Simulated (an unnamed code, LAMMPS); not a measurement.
# An extra electron or hole in a frame of liquid Al2O3 from 3000 K (125 atoms)

Does an extra electron or hole in a frame of liquid Al2O3 from 3000 K (125 atoms) stay spread out, or do the atoms trap it?

Calculated with the unnamed code; Kohn-Sham DFT, PBE, PAW (set soft_2), plane waves.

## Step 1: Starting point

The cell holds 125 atoms: 50 Al and 75 O. Its edges and angles: a = 11.504 Å, b = 11.504 Å, c = 11.504 Å, α = 90.0°, β = 90.0°, γ = 90.0°. 125 atoms (50 Al, 75 O) placed at random at 2.78 g/cm³, melted at 4500 K for 20 ps at fixed volume with the Morse and Coulomb pair potential with partial charges (Pedone, Malavasi, Menziani, Cormack and Segre, J. Phys. Chem. B 110, 11780 (2006)). Snapshot at the end of a hold of 20 ps at 3000 K and fixed volume.

What the set-up can't give: The network of bonds at the start is that of the classical potential that made the cell, and needn't be the one that DFT or experiment would give. Sampling is at Γ alone, for a cell whose shortest periodic width is 12 Å. The liquid is relaxed first, so the results are those of a frozen frame at zero temperature.

## Step 2: Single point at the start

A single point comes first, to see the forces before anything moves.

Contents of input.yaml:

```yaml
crystal:
  lattice:
    - [11.5042, 0.0, 0.0]
    - [0.0, 11.5042, 0.0]
    - [0.0, 0.0, 11.5042]
  atoms:
    - { symbol: Al, position: [0.65314, 0.68192, 0.29885] }
    - { symbol: Al, position: [0.29172, 0.14787, 0.0689] }
    - { symbol: Al, position: [0.56479, 0.24481, 0.11391] }
    - { symbol: Al, position: [0.3264, 0.33653, 0.8605] }
    - { symbol: Al, position: [0.32333, 0.02505, 0.31852] }
    - { symbol: Al, position: [0.56026, 0.95582, 0.6681] }
    - { symbol: Al, position: [0.11434, 0.47586, 0.91781] }
    - { symbol: Al, position: [0.5233, 0.18764, 0.47486] }
    - { symbol: Al, position: [0.26853, 0.71807, 0.35121] }
    - { symbol: Al, position: [0.19734, 0.5168, 0.43873] }
    - { symbol: Al, position: [0.70446, 0.15392, 0.66443] }
    - { symbol: Al, position: [0.04536, 0.93824, 0.43875] }
    - { symbol: Al, position: [0.74004, 0.10474, 0.93837] }
    - { symbol: Al, position: [0.71468, 0.9309, 0.09532] }
    - { symbol: Al, position: [0.79903, 0.83618, 0.71672] }
    - { symbol: Al, position: [0.7435, 0.30037, 0.48188] }
    - { symbol: Al, position: [0.3755, 0.63691, 0.87434] }
    - { symbol: Al, position: [0.37701, 0.74749, 0.07491] }
    - { symbol: Al, position: [0.07982, 0.4217, 0.22274] }
    - { symbol: Al, position: [0.18982, 0.02194, 0.8991] }
    - { symbol: Al, position: [0.44512, 0.43453, 0.08796] }
    - { symbol: Al, position: [0.46097, 0.03497, 0.98128] }
    - { symbol: Al, position: [0.55288, 0.84038, 0.89336] }
    - { symbol: Al, position: [0.23017, 0.28465, 0.44563] }
    - { symbol: Al, position: [0.18837, 0.61031, 0.13941] }
    - { symbol: Al, position: [0.01331, 0.0179, 0.71035] }
    - { symbol: Al, position: [0.18914, 0.61058, 0.70269] }
    - { symbol: Al, position: [0.9497, 0.19376, 0.53548] }
    - { symbol: Al, position: [0.04784, 0.39386, 0.59794] }
    - { symbol: Al, position: [0.79056, 0.12901, 0.30918] }
    - { symbol: Al, position: [0.59425, 0.9755, 0.29512] }
    - { symbol: Al, position: [0.53247, 0.41478, 0.58466] }
    [... 87 atom lines left out ...]
    - { symbol: O, position: [0.85147, 0.22006, 0.42916] }
    - { symbol: O, position: [0.9932, 0.38366, 0.74502] }
    - { symbol: O, position: [0.7958, 0.70024, 0.78579] }
    - { symbol: O, position: [0.24424, 0.75817, 0.98209] }
    - { symbol: O, position: [0.69987, 0.55409, 0.19427] }
    - { symbol: O, position: [0.82438, 0.69666, 0.27146] }
kpoints:
  mp_grid: { grid: [1, 1, 1] }
hamiltonian:
  xc: pbe
scf:
  occupations: { method: gaussian, width: 0.05 }
output:
  forces: true
```

Command:

```bash
$ dft run input.yaml --threads 4 --pin off --max-ram 8192MiB --backend cpu --events-out ev --progress --plain --runs-dir out
```

Numbers of over 12 decimals in the logs are rounded to 6 here.

Output:

```text
[...]
Pseudopotentials: kind: paw
Pseudopotential: Al, paw, valence charge 3, recommended cutoff 420 eV (normal), Al.paw
Pseudopotential: O, paw, valence charge 6, recommended cutoff 420 eV (normal), O.paw
[... 5 lines on functional and potentials left out ...]
Crystal: 125 atoms, lattice volume = 1522.542 Å³
Basis set: ecut = 420 eV, 29711 PW (Γ), exchange–correlation on 160×160×160 points (8 copies of the dense FFT grid, shifted against one another)
Bands: 425, of which v1, the nominal top of the filled ones, is band 300 counted from 1 (299 counted from 0)
Symmetry: 1 space group operations
Space group: P1 (ITA 1), of the structure as read, at distance tolerance 1.2e-4 Å
k-points: 1
[... 5 lines on functional and potentials left out ...]
Initial density: superposition of atomic densities (neutral atoms: chi_scale 0, normalization atom), corrected by the library's trained network
Initial wavefunctions: pseudopotential atomic-orbital guess
[...]
SCF iter   1: F=—  HF=-69516.590276 eV  |F-HF|=—  |Δ(HF+E_count)|=         —  Δρ=4.74e-3  dr2=5.60e-1  ethr=1.77e-3  ⟨swp⟩=6.0  Hψ=1907  notcnv=0  defer=43
preconditioner: auto → Resta (q_TF=auto, 2.336 Å⁻¹)  ε∞=3.7  [insulator: Δε(μ)=0.844 eV  Ē_g=14.073 eV  σ=0.050 eV  W_gap=1.00  n_scr=340 (ndim 8)  ℏωp=23.3 eV  f_vac=0.054  D(μ)=0.00/eV (n_scr^D=0)  ε∞_Penn≈3.7]
SCF iter   2: F=—  HF=-69516.503318 eV  |F-HF|=—  |Δ(HF+E_count)|=   8.70e-2  Δρ=2.74e-3  dr2=1.23e-1  ethr=9.33e-5  ⟨swp⟩=3.0  Hψ=753  notcnv=0  defer=120
SCF iter   3: F=—  HF=-69516.493473 eV  |F-HF|=—  |Δ(HF+E_count)|=   9.84e-3  Δρ=1.24e-3  dr2=4.66e-2  ethr=2.05e-5  ⟨swp⟩=2.0  Hψ=558  notcnv=0  defer=42
automatic band count: iteration 3 solves 347 bands in place of 425: the levels show a gap, and the empty bands left out lie too high to hold charge; the band table lists the bands solved (type scf.n_extra_bands for more)
SCF iter   4: F=—  HF=-69516.491237 eV  |F-HF|=—  |Δ(HF+E_count)|=   2.24e-3  Δρ=8.12e-4  dr2=1.07e-2  ethr=7.77e-6  ⟨swp⟩=2.0  Hψ=537  notcnv=0  defer=42
SCF iter   5: F=—  HF=-69516.490293 eV  |F-HF|=—  |Δ(HF+E_count)|=   9.44e-4  Δρ=3.39e-4  dr2=1.96e-3  ethr=1.78e-6  ⟨swp⟩=3.0  Hψ=628  notcnv=0  defer=42
[...]
SCF iter  11: F=—  HF=-69516.490579 eV  |F-HF|=—  |Δ(HF+E_count)|=   1.89e-7  Δρ=3.25e-6  dr2=1.58e-7  ethr=1.17e-10  ⟨swp⟩=3.0  Hψ=551  notcnv=0  defer=42
SCF iter  12: F=-69516.490579 eV  HF=-69516.490579 eV  |F-HF|=5.27e-9  |Δ(HF+E_count)|=   7.34e-8  Δρ=1.35e-6  dr2=2.89e-8  ethr=1.67e-11  ⟨swp⟩=4.0  Hψ=1176  notcnv=0
SCF 1 converged in 12 iterations: F = -69516.490579 eV  dr2 = 2.89e-8
[...]
SCF converged after 12 iterations
Free energy (F): -69516.490579 eV
Harris-Foulkes:  -69516.490579 eV  (|F-HF|=5.27e-9)
Internal energy: -69516.490579 eV  (E = F + TS)
E sigma→0 (E₀):  -69516.490579 eV
Fermi energy:    5.787807 eV
--- Per-component energies (eV) ---
[...]
Σ components = -69516.490579   (vs F -69516.490579, Δ=0.00e0)
--- Forces (eV/Å), atoms counted from 1 ---
  atom   1  Al     1.20349322     1.40567557    -3.21117142
  atom   2  Al    -1.17208376     2.96692871     0.34778013
  atom   3  Al     1.33345174    -3.41633364     0.10841282
  atom   4  Al    -2.77787268     3.88234369     3.38253563
[...]
atom 125  O      1.96131371    -0.26681547    -0.34124643
  max |Σ_I F_I| component: 1.74e-4 eV/Å
```

Wall time 22 s (4 threads of Arm Neoverse V1, shared host); peak memory 2 GiB; 83 s of CPU time.

The r.m.s. force at the start is 3.0 eV/Å.

## Step 3: Relaxation

The atoms are relaxed in the fixed cell, aiming at the force tolerance of the input.

Contents of input.yaml:

```yaml
crystal:
  lattice:
    - [11.5042, 0.0, 0.0]
    - [0.0, 11.5042, 0.0]
    - [0.0, 0.0, 11.5042]
  atoms:
    [... the 125 atom lines of step 2 ...]
kpoints:
  mp_grid: { grid: [1, 1, 1] }
hamiltonian:
  xc: pbe
scf:
  occupations: { method: gaussian, width: 0.05 }
output:
  forces: true
relax:
  f_tol: 0.06
  max_steps: 150
```

Output:

```text
[...]
Crystal: 125 atoms, lattice volume = 1522.542 Å³
Basis set: ecut = 420 eV, 29711 PW (Γ), exchange–correlation on 160×160×160 points (8 copies of the dense FFT grid, shifted against one another)
Bands: 425, of which v1, the nominal top of the filled ones, is band 300 counted from 1 (299 counted from 0)
Symmetry: 1 space group operations
[...]
k-points: 1
[...]
SCF iter   1: F=—  HF=-69516.590276 eV  |F-HF|=—  |Δ(HF+E_count)|=         —  Δρ=4.74e-3  dr2=5.60e-1  ethr=1.77e-3  ⟨swp⟩=6.0  Hψ=1907  notcnv=0  defer=43
[...]
SCF iter   6: F=—  HF=-69516.490532 eV  |F-HF|=—  |Δ(HF+E_count)|=   3.33e-4  Δρ=2.14e-4  dr2=6.67e-4  ethr=3.28e-7  ⟨swp⟩=2.0  Hψ=543  notcnv=0  defer=120
SCF iter   7: F=-69516.490567 eV  HF=-69516.490528 eV  |F-HF|=3.85e-5  |Δ(HF+E_count)|=   3.61e-6  Δρ=4.78e-5  dr2=4.21e-5  ethr=1.50e-8  ⟨swp⟩=2.0  Hψ=1289  notcnv=0
SCF 1 converged in 7 iterations: F = -69516.490567 eV  dr2 = 4.21e-5
[...]
relax step   1: F+E_penalty+E_count = -69516.49056691 eV  Δ(F+E_penalty+E_count) = +0.000e0 eV  max|allowed force component| = 1.124e1 eV/Å  Δτ_max = 0.0000 Å  (7 SCF iters, dr2 threshold 9.00e-5 eV, accepted)
[...]
relax step   2: F+E_penalty+E_count = -69541.39803381 eV  Δ(F+E_penalty+E_count) = -2.491e1 eV  max|allowed force component| = 6.355e0 eV/Å  Δτ_max = 0.1948 Å  (8 SCF iters, dr2 threshold 1.00e-4 eV, accepted)
[...]
relax step   3: F+E_penalty+E_count = -69562.14265955 eV  Δ(F+E_penalty+E_count) = -2.074e1 eV  max|allowed force component| = 2.622e0 eV/Å  Δτ_max = 0.1948 Å  (8 SCF iters, dr2 threshold 1.00e-4 eV, accepted)
relax step   4: F+E_penalty+E_count = -69569.79845476 eV  Δ(F+E_penalty+E_count) = -7.656e0 eV  max|allowed force component| = 1.429e0 eV/Å  Δτ_max = 0.1948 Å  (8 SCF iters, dr2 threshold 1.00e-4 eV, accepted)
relax step   5: F+E_penalty+E_count = -69573.81651824 eV  Δ(F+E_penalty+E_count) = -4.018e0 eV  max|allowed force component| = 1.527e0 eV/Å  Δτ_max = 0.1949 Å  (8 SCF iters, dr2 threshold 1.00e-4 eV, accepted)
relax step   6: F+E_penalty+E_count = -69576.40419001 eV  Δ(F+E_penalty+E_count) = -2.588e0 eV  max|allowed force component| = 9.830e-1 eV/Å  Δτ_max = 0.1949 Å  (7 SCF iters, dr2 threshold 1.00e-4 eV, accepted)
relax step   7: F+E_penalty+E_count = -69578.84111114 eV  Δ(F+E_penalty+E_count) = -2.437e0 eV  max|allowed force component| = 1.278e0 eV/Å  Δτ_max = 0.2000 Å  (7 SCF iters, dr2 threshold 1.00e-4 eV, accepted)
relax step   8: F+E_penalty+E_count = -69580.65803885 eV  Δ(F+E_penalty+E_count) = -1.817e0 eV  max|allowed force component| = 1.265e0 eV/Å  Δτ_max = 0.1947 Å  (7 SCF iters, dr2 threshold 1.00e-4 eV, accepted)
relax step   9: F+E_penalty+E_count = -69581.97519123 eV  Δ(F+E_penalty+E_count) = -1.317e0 eV  max|allowed force component| = 9.206e-1 eV/Å  Δτ_max = 0.1947 Å  (7 SCF iters, dr2 threshold 1.00e-4 eV, accepted)
relax step  10: F+E_penalty+E_count = -69582.93692781 eV  Δ(F+E_penalty+E_count) = -9.617e-1 eV  max|allowed force component| = 8.453e-1 eV/Å  Δτ_max = 0.1950 Å  (7 SCF iters, dr2 threshold 1.00e-4 eV, accepted)
relax step  11: F+E_penalty+E_count = -69583.63694951 eV  Δ(F+E_penalty+E_count) = -7.000e-1 eV  max|allowed force component| = 8.861e-1 eV/Å  Δτ_max = 0.2000 Å  (6 SCF iters, dr2 threshold 1.00e-4 eV, accepted)
relax step  12: F+E_penalty+E_count = -69584.50573366 eV  Δ(F+E_penalty+E_count) = -8.688e-1 eV  max|allowed force component| = 6.284e-1 eV/Å  Δτ_max = 0.2000 Å  (6 SCF iters, dr2 threshold 1.00e-4 eV, accepted)
relax step  13: F+E_penalty+E_count = -69585.31276487 eV  Δ(F+E_penalty+E_count) = -8.070e-1 eV  max|allowed force component| = 5.350e-1 eV/Å  Δτ_max = 0.2000 Å  (6 SCF iters, dr2 threshold 1.00e-4 eV, accepted)
relax step  14: F+E_penalty+E_count = -69586.02476247 eV  Δ(F+E_penalty+E_count) = -7.120e-1 eV  max|allowed force component| = 7.197e-1 eV/Å  Δτ_max = 0.1949 Å  (6 SCF iters, dr2 threshold 1.00e-4 eV, accepted)
relax step  15: F+E_penalty+E_count = -69586.63316339 eV  Δ(F+E_penalty+E_count) = -6.084e-1 eV  max|allowed force component| = 6.594e-1 eV/Å  Δτ_max = 0.2000 Å  (6 SCF iters, dr2 threshold 1.00e-4 eV, accepted)
relax step  16: F+E_penalty+E_count = -69587.15634607 eV  Δ(F+E_penalty+E_count) = -5.232e-1 eV  max|allowed force component| = 4.948e-1 eV/Å  Δτ_max = 0.2000 Å  (7 SCF iters, dr2 threshold 1.00e-4 eV, accepted)
relax step  17: F+E_penalty+E_count = -69587.67976860 eV  Δ(F+E_penalty+E_count) = -5.234e-1 eV  max|allowed force component| = 4.728e-1 eV/Å  Δτ_max = 0.1948 Å  (7 SCF iters, dr2 threshold 1.00e-4 eV, accepted)
relax step  18: F+E_penalty+E_count = -69588.25689850 eV  Δ(F+E_penalty+E_count) = -5.771e-1 eV  max|allowed force component| = 4.636e-1 eV/Å  Δτ_max = 0.2000 Å  (7 SCF iters, dr2 threshold 1.00e-4 eV, accepted)
relax step  19: F+E_penalty+E_count = -69588.64414573 eV  Δ(F+E_penalty+E_count) = -3.872e-1 eV  max|allowed force component| = 6.286e-1 eV/Å  Δτ_max = 0.1954 Å  (6 SCF iters, dr2 threshold 1.00e-4 eV, accepted)
relax step  20: F+E_penalty+E_count = -69589.08654997 eV  Δ(F+E_penalty+E_count) = -4.424e-1 eV  max|allowed force component| = 9.565e-1 eV/Å  Δτ_max = 0.2000 Å  (7 SCF iters, dr2 threshold 1.00e-4 eV, accepted)
relax step  21: F+E_penalty+E_count = -69589.72224636 eV  Δ(F+E_penalty+E_count) = -6.357e-1 eV  max|allowed force component| = 7.514e-1 eV/Å  Δτ_max = 0.2000 Å  (6 SCF iters, dr2 threshold 1.00e-4 eV, accepted)
relax step  22: F+E_penalty+E_count = -69590.02143692 eV  Δ(F+E_penalty+E_count) = -2.992e-1 eV  max|allowed force component| = 5.183e-1 eV/Å  Δτ_max = 0.2000 Å  (6 SCF iters, dr2 threshold 1.00e-4 eV, accepted)
relax step  23: F+E_penalty+E_count = -69590.21564253 eV  Δ(F+E_penalty+E_count) = -1.942e-1 eV  max|allowed force component| = 4.305e-1 eV/Å  Δτ_max = 0.1954 Å  (6 SCF iters, dr2 threshold 1.00e-4 eV, accepted)
relax step  24: F+E_penalty+E_count = -69590.36359701 eV  Δ(F+E_penalty+E_count) = -1.480e-1 eV  max|allowed force component| = 1.398e-1 eV/Å  Δτ_max = 0.2000 Å  (6 SCF iters, dr2 threshold 8.82e-5 eV, accepted)
relax step  25: F+E_penalty+E_count = -69590.45287611 eV  Δ(F+E_penalty+E_count) = -8.928e-2 eV  max|allowed force component| = 1.262e-1 eV/Å  Δτ_max = 0.2000 Å  (10 SCF iters, accepted)
relax step  26: F+E_penalty+E_count = -69590.52934899 eV  Δ(F+E_penalty+E_count) = -7.647e-2 eV  max|allowed force component| = 2.198e-1 eV/Å  Δτ_max = 0.2000 Å  (9 SCF iters, accepted)
relax step  27: F+E_penalty+E_count = -69590.64112900 eV  Δ(F+E_penalty+E_count) = -1.118e-1 eV  max|allowed force component| = 4.242e-1 eV/Å  Δτ_max = 0.1996 Å  (6 SCF iters, dr2 threshold 3.94e-5 eV, accepted)
relax step  28: F+E_penalty+E_count = -69590.64472845 eV  Δ(F+E_penalty+E_count) = -3.599e-3 eV  max|allowed force component| = 1.295e0 eV/Å  Δτ_max = 0.1950 Å  (6 SCF iters, dr2 threshold 1.00e-4 eV, accepted)
relax step  29: F+E_penalty+E_count = -69590.91944448 eV  Δ(F+E_penalty+E_count) = -2.747e-1 eV  max|allowed force component| = 2.063e-1 eV/Å  Δτ_max = 0.2000 Å  (6 SCF iters, dr2 threshold 1.00e-4 eV, accepted)
relax step  30: F+E_penalty+E_count = -69590.97787673 eV  Δ(F+E_penalty+E_count) = -5.843e-2 eV  max|allowed force component| = 9.674e-2 eV/Å  Δτ_max = 0.1156 Å  (9 SCF iters, accepted)
[...]
relax step  31: F+E_penalty+E_count = -69590.98132619 eV  Δ(F+E_penalty+E_count) = -3.449e-3 eV  max|allowed force component| = 3.443e-2 eV/Å  Δτ_max = 0.0289 Å  (8 SCF iters, accepted)
SCF converged after 8 iterations
Free energy (F): -69590.981326 eV
[...]
Internal energy: -69590.981326 eV  (E = F + TS)
E sigma→0 (E₀):  -69590.981326 eV
Fermi energy:    5.881831 eV
[...]
Σ components = -69590.981326   (vs F -69590.981326, Δ=0.00e0)
--- Forces (eV/Å), atoms counted from 1 ---
  atom   1  Al    -0.01074051     0.00527071     0.00341565
  atom   2  Al     0.00416994    -0.00306165    -0.00639365
  atom   3  Al     0.00152321    -0.00270631    -0.00423568
  atom   4  Al     0.00535742     0.00170971     0.00347198
[...]
atom 125  O     -0.00084899     0.00422627     0.00412492
  max |Σ_I F_I| component: 1.61e-4 eV/Å
--- Relaxed structure (31 steps of the walk, 31 accepted, 0 SCFs on fresh bases) ---
  F+E_penalty+E_count = -69590.98132619 eV   max|allowed force component| = 3.443e-2 eV/Å
  atoms:
    - { symbol: Al, position: [0.656260, 0.661916, 0.230489] }
    - { symbol: Al, position: [0.314524, 0.174917, 0.112324] }
    - { symbol: Al, position: [0.581982, 0.245053, 0.108044] }
    - { symbol: Al, position: [0.317356, 0.323769, 0.882265] }
[...]
- { symbol: O, position: [0.816116, 0.684195, 0.199858] }
```

Elapsed: 7.1 min, on 4 threads; peak memory 2 GiB.

The relaxation converged after 31 steps, 74.5 eV below its start, with a largest force component of 0.034 eV/Å.

(Continued in part 2 of 4.)

[Logs are printed without paths, hosts, clocks, repeated set-up lines and the standing remarks that a program may print on its own settings, such as how far it seeks lower states.]

[Hosts, paths, dates, database ids (printed as entryN), source tags and the programs' standing remarks are cut or masked in the printed files.]
